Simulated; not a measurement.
Structures of AlP: which is lowest?

Plane-wave DFT with scalar-relativistic PAW potentials, cutoff 500 eV, Γ-centred meshes chosen by cell and gap, Gaussian smearing with energies taken to zero width. Every cell was relaxed (cell and atoms) in a run of its own, within the symmetry of its start. Functional: r2SCAN.

Relaxed structures (starts from databases or built by putting these elements on another compound's sites):
A. P6_3mc, 4 atoms in the computed cell, a = 3.866 Å, c = 6.351 Å; sites (symmetry × multiplicity) Al 3m. × 2, P 3m. × 2; start: built
B. P6_3/mmc, 4 atoms in the computed cell, a = 4.049 Å, c = 5.527 Å; sites (symmetry × multiplicity) Al -6m2 × 2, P -6m2 × 2; start: built
C. F-43m, 2 atoms in the computed cell, a = 5.479 Å; sites (symmetry × multiplicity) Al -43m × 4, P -43m × 4; start: database

Q: Rank them by energy. Could pressure change the order?

A:
```tsv
structure	group	E − E(lowest) (meV/atom)	V (Å³/atom)	gap on mesh (eV)
C	F-43m	0.0	20.55	1.93
A	P6_3mc	4.7	20.56	2.30
B	P6_3/mmc	320	19.62	0.00
```

C is lowest, 5 meV/atom under A. B is denser by 0.93 Å³/atom, so pressure favours it: ΔE/ΔV, with ΔE in eV and 1 eV/Å³ = 160.2 GPa, gives about 55 GPa for equal enthalpy if both cells were rigid; at such pressures compression changes ΔV much, so this is a scale only. Other structures may lie lower than all of these, and vibrations aren't counted.

Time and hardware: 3 timed runs behind this (r2SCAN cell relaxation; inputs of 2 to 4 atoms) needed 7.1 s to 2.3 min of wall time each, on 1 to 2 threads of various Arm Neoverse and Intel Xeon processors. Launch command of the longest: `dft run input.yaml --threads 1 --pin off --max-ram 2560MiB --backend cpu --events-out ev --progress --plain --runs-dir out`. The hosts were shared, and the program was a development build.
